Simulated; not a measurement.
**VI₂: what changed settings do**

The reference input for the program (plane-wave DFT with PAW):

```yaml
crystal:
  lattice:
    - [4.116368139, 0.0, 0.0]
    - [-2.0581840695, 3.5648793797, 0.0]
    - [0.0, 0.0, 7.1192352701]
  atoms:
    - { symbol: V, position: [0.0, 0.0, 0.0], spin: 2.0 }
    - { symbol: I, position: [0.66666667, 0.33333333, 0.7768433] }
    - { symbol: I, position: [0.33333333, 0.66666667, 0.2231567] }
basis:
  ecutwfc: 420
kpoints:
  mp_grid: { grid: [6, 6, 2] }
hamiltonian:
  xc: pbe
scf:
  occupations: { method: gaussian, width: 0.1 }
  lower_state_search: "off"
output:
  forces: true
  stress: true
  eigenvalues: true
  populations: true
magnetization:
  spin_polarized: true
```

Command:

```bash
dft run input.yaml --threads 1 --pin off --max-ram 1331MiB --backend cpu --events-out ev --progress --plain --runs-dir out
```

The run converges in 11 SCF iterations on 14 irreducible k-points: pressure -0.28 GPa, largest force 0.142 eV/Å, gap on the sampled k-points 1.17 eV, cell moment 3.00 μB.

Settings here are deliberately varied, not converged. Each trial's input is given as a difference from the reference's; energies are extrapolated to zero smearing where there is one, and pressure is positive in compression. Charged cells sit in a uniform background, and their pressures hang on that convention.

Question: Trial 1:

```diff
 crystal:
   atoms:
-    - { symbol: V, position: [0.0, 0.0, 0.0], spin: 2.0 }
+    - { symbol: V, position: [0.0, 0.0, 0.0], spin: 2.93 }
+total_charge: 2
 basis:
-  ecutwfc: 420
+  ecutwfc: 290
```

What happens?

Answer: The run converges in 21 SCF iterations on 14 irreducible k-points: pressure -4.25 GPa (with the neutralising background of the charged cell), largest force 0.071 eV/Å, no gap, cell moment 1.01 μB. It warns that the cutoff lies under the recommended one, 420 eV for these potentials.

Question: Trial 2:

```diff
 crystal:
   atoms:
-    - { symbol: V, position: [0.0, 0.0, 0.0], spin: 2.0 }
+    - { symbol: V, position: [0.0, 0.0, 0.0], spin: 2.93 }
 basis:
-  ecutwfc: 420
+  ecutwfc: 150
 hamiltonian:
-  xc: pbe
+  xc: revpbe
+  dispersion: d3bj
 scf:
+  convergence: { dr2_threshold: "1e-9 eV" }
 output:
-  forces: true
+  forces: false
```

How does this run end?

Answer: The run converges in 12 SCF iterations on 14 irreducible k-points: pressure 2.53 GPa (unreliable at so low a cutoff), gap on the sampled k-points 0.68 eV, cell moment 3.00 μB. It warns that the cutoff lies under the recommended one, 420 eV for these potentials; that the model core charge isn't resolved on the dense grid; that the SCF threshold is loose for the stress.

Question: Trial 3 (origin moved):

```diff
 crystal:
   atoms:
-    - { symbol: V, position: [0.0, 0.0, 0.0], spin: 2.0 }
-    - { symbol: I, position: [0.66666667, 0.33333333, 0.7768433] }
-    - { symbol: I, position: [0.33333333, 0.66666667, 0.2231567] }
+    - { symbol: V, position: [0.232, 0.503, 0.894] }
+    - { symbol: I, position: [0.8986666667, 0.8363333333, 1.6708433] }
+    - { symbol: I, position: [0.5653333333, 1.1696666667, 1.1171567] }
 scf:
-  lower_state_search: "off"
 output:
-  populations: true
-magnetization:
-  spin_polarized: true
```

What happens?

Answer: The run converges in 8 SCF iterations on 14 irreducible k-points: energy 446 meV per atom above the reference, pressure -3.36 GPa, largest force 0.270 eV/Å, no gap.

Question: Trial 4:

```diff
 crystal:
   atoms:
-    - { symbol: V, position: [0.0, 0.0, 0.0], spin: 2.0 }
+    - { symbol: V, position: [0.0, 0.0, 0.0], spin: 2.93 }
 basis:
+  ecutrho_ratio: 5
 kpoints:
-  mp_grid: { grid: [6, 6, 2] }
+  mp_grid: { kspacing: 0.56 }
```

What happens?

Answer: The run converges in 12 SCF iterations on 8 irreducible k-points: energy 1.81 meV per atom above the reference, pressure -0.25 GPa, largest force 0.148 eV/Å, gap on the sampled k-points 1.11 eV, cell moment 3.00 μB.

Question: Trial 5:

```diff
 crystal:
   atoms:
-    - { symbol: V, position: [0.0, 0.0, 0.0], spin: 2.0 }
+    - { symbol: V, position: [0.0, 0.0, 0.0], spin: 2.93 }
+  symmetry: { tolerance: 0.001 }
 kpoints:
-  mp_grid: { grid: [6, 6, 2] }
+  mp_grid: { kspacing: 1.1 }
```

How does this run end?

Answer: The run converges in 11 SCF iterations on 2 irreducible k-points: energy 121 meV per atom above the reference, pressure 0.42 GPa, largest force 0.626 eV/Å, gap on the sampled k-points 1.53 eV, cell moment 3.00 μB.

Wall times with 3 atoms in the input: revPBE+D3(BJ) single point, 4.2 s; PBE single point (5 runs), 3.7 to 13 s each. They ran on one thread (processor not recorded). This isn't a like-for-like benchmark. The program was a development build.
